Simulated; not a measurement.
A 6-atom cell of HgSe (P3_221) from a materials database was relaxed with 3 functionals in a plane-wave code, cell and atoms free, the symmetry of the start kept (meshes: PBE-D3(BJ) 6×6×2, r2SCAN+rVV10 6×6×2, PBE-D4 6×6×2). No spin polarisation and no zero-point or thermal motion.

The r2SCAN+rVV10 result:
```cif
data_structure
_symmetry_space_group_name_H-M 'P 1'
_symmetry_Int_Tables_number 1
_cell_length_a 4.2998
_cell_length_b 4.2998
_cell_length_c 9.8056
_cell_angle_alpha 90.000
_cell_angle_beta 90.000
_cell_angle_gamma 60.000
_cell_volume 157.00
loop_
_atom_site_label
_atom_site_type_symbol
_atom_site_fract_x
_atom_site_fract_y
_atom_site_fract_z
_atom_site_occupancy
Hg1 Hg 0.30165 0.69835 0.00000 1
Hg2 Hg 0.99983 0.30199 0.66667 1
Hg3 Hg 0.69801 0.00017 0.33333 1
Se1 Se 0.48643 0.51357 0.50000 1
Se2 Se 0.99983 0.48677 0.16667 1
Se3 Se 0.51323 0.00017 0.83333 1
```

It is trigonal, P3_221 (No. 154); a = 4.300 Å, c = 9.806 Å in the conventional setting, 26.17 Å³ an atom. Hg is surrounded by 2 Se at 2.52 Å; Se is surrounded by 2 Hg at 2.52 Å.

(1) How does the cell change with PBE-D4?

(2) What lattice does PBE-D3(BJ) give?

Answers

(1) a = 4.283 Å, c = 9.790 Å; the volume differs by -0.9 % from r2SCAN+rVV10's. Around Hg lie 2 Se at 2.55 Å; around Se lie 2 Hg at 2.55 Å.

(2) a = 4.282 Å, c = 9.785 Å; the volume differs by -1.0 % from r2SCAN+rVV10's. Hg is surrounded by 2 Se at 2.55 Å; Se is surrounded by 2 Hg at 2.55 Å.

Wall times with 6 atoms in the input: PBE-D4 relaxation, 25 s; PBE band structure, 39 s; PBE-D3(BJ) relaxation, 53 s; r2SCAN+rVV10 relaxation, 2.2 min. They ran on 2 threads of AMD EPYC 7R13 (Zen 3). Launch command: `dft run input.yaml --threads 2 --pin off --max-ram 29491MiB --backend cpu --events-out ev --progress --plain --runs-dir out`. Each time covers all that its run computed. The hosts were shared, so the times are rough. The program was a development build.
